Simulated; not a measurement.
CoPdO$_{2}$ under pressure: fit and missing row

CoPdO$_{2}$, R-3m, a = 2.862 Å, c = 17.837 Å. The structure is a COD entry; whether it is the stable form wasn't checked. The program: PBE, PAW, 420 eV, Γ-centred 18×18×18 mesh on 4 atoms, Gaussian smearing 0.10 eV; no spin polarisation. Cell and atoms are relaxed at each pressure, and no other structure is tried, so the rows at high pressure may lie past a change of phase.

| V (Å³/atom) | P (GPa) |
| --- | --- |
| 8.172 | 90.00 |
| 8.883 | 50.00 |
| 9.534 | 24.98 |
| 9.990 | 12.05 |
| ? | 3.97 |
| 10.491 | 1.04 |
| 10.545 | 0.00 |
| 10.601 | -1.03 |

Take V0 = 10.545 Å³/atom, fit the third-order Birch–Murnaghan form to the other rows, and predict the missing volume.

With the Eulerian strain f = ½[(V0/V)^(2/3) − 1] and y = P/[3f(1 + 2f)^(5/2)], the form is the line y = B0 + 1.5 B0 (B0′ − 4) f. Rows (f, y): 0.09263, 211.8; 0.06057, 206.7; 0.03475, 202.6; 0.01835, 200.0; 0.00171, 201.0; -0.00176, 196.8. Means f = 0.03437, y = 203.15; Σ(Δf)² = 0.006710, ΣΔfΔy = 0.9469; the slope is their ratio. y = 198.3 + 141.1 f GPa, so B0 = 198.3 GPa and B0′ = 4 + 2 × (141.1)/(3 × 198.3) = 4.47. P = 3.97 GPa is met at f = 0.00643 (y = 199.21), so V = V0 (1 + 2f)^(−3/2) = 10.345 Å³/atom. The run gave 10.343 Å³/atom, so the fit is 0.002 Å³/atom too high, within twice the rms miss on the fitted rows (0.002 Å³/atom).

The cell has an odd number of electrons and ran without spin polarisation, so a magnetic or disproportionated state may lie lower.

The fitted B0 of 198.3 GPa describes a stiff oxide, as expected for a delafossite in which edge-sharing CoO$_{2}$ layers are joined by short, linear O–Pd–O links. B0′ of 4.47 means that the lattice stiffens slightly faster than the second-order form allows, probably because closed-shell repulsion grows steeply as the ions are pushed together. The normalised pressure y rises with strain except at 1.04 GPa, where it lies above the 12.05 GPa value. Dividing by a very small strain magnifies small errors in pressure and volume there, so this is no sign of softening. The recovered volume supports the fit as an interpolation, but says little about its reach beyond 90.00 GPa.

The odd electron count need not imply a local moment: this compound is known as a nonmagnetic metal, with low-spin d⁶ Co³⁺ and the odd electron shared in a broad Pd-derived band. Volumes alone don't show how the compression is divided between the layers and the stacking axis.

Timing: 8 of the runs behind this (inputs of 4 atoms) needed 66 s to 2.4 min of wall time each (median 97 s), on one thread of Intel Xeon 6975P-C (Granite Rapids). Among them: PBE cell relaxation, 2.4 min. Launch command: `dft run input.yaml --threads 1 --pin off --max-ram 2560MiB --backend cpu --events-out ev --progress --plain --runs-dir out`. The hosts were shared, and the program was a development build.
